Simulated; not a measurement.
# Point defect: Ni on a Ba site in BaF$_{2}$

The calculation used DFT PBE, scalar-relativistic, plane waves, PAW. Settings: 420 eV cutoff, 2×2×2 k-mesh, shifted by half a step, Gaussian smearing of 0.01 eV, collinear spin.

Host crystal, relaxed:

```
Ba F
1.0
     0.00000    3.12239    3.12239
     3.12239    0.00000    3.12239
     3.12239    3.12239    0.00000
Ba F
1 2
Direct
  0.00000 0.00000 0.00000
  0.25000 0.25000 0.25000
  0.75000 0.75000 0.75000
```

Supercell of 48 atoms, rows in host cell vectors: -1 3 -1; -1 -1 3; 3 -1 -1. Atoms relax at the host's cell, keeping the symmetry that the supercell leaves at the site. The cell is small, so energies carry finite-size errors of tenths of an eV. The host's Kohn–Sham gap is 6.73 eV. Atoms are taken from and returned to the elements' standard states. Charged cells are corrected for image charges with the computed static dielectric tensor (mean 9.1) and aligned with the host's potential at far atoms (alignment terms reach 0.48 eV; the program doubts the alignment in some charges, where it is up to 0.48 eV). No band-filling term is added, and the Fermi level counts from the host's valence band top.

Spin-orbit coupling is left out, which matters for the bands and energies of heavy elements.

Defect: Ni on a Ba site at (0.000, 0.000, 0.000) of the host cell.

What is the formation energy of the neutral defect?

9.55 eV.

Does the neutral defect carry a moment, and how do its surroundings relax?

It changes the cell's moment by 2.00 μB. The nearest neighbours before are 8 F at 2.70 Å; after relaxation the atoms near the site are 8 F at 2.42 Å; the largest move is 0.28 Å.

Charges +1, 0, -1 were computed. Which is stable where in the gap?

Among the charges computed the stable one is +1 at the valence band top, changing to 0 at 1.85 eV, changing to -1 at 3.70 eV. In charge 0, -1 the cell has partly filled bands: a level of the defect may be part filled, the carrier may sit in the host's bands, or levels may cross between the k points, so transitions that involve it are doubtful. Levels between neighbouring charges: (+1/0) 1.85 eV, (0/-1) 3.70 eV.

Run times: 7 of the runs behind this needed 3.5 s to 4.7 min of wall time each (median 17 s), on 1 to 4 threads of Intel Xeon Platinum 8488C (Sapphire Rapids), where recorded. Among them: PBE single point, 5.7 s on 4 threads; PBE relaxation (3 runs), 3.9 to 4.7 min each on 4 threads. Launch command of the longest: `dft run input.yaml --threads 4 --pin off --max-ram 6144MiB --backend cpu --events-out ev --progress --plain --runs-dir out`. Each time covers all that its run computed. Some machines were shared with other jobs. The program was a development build.
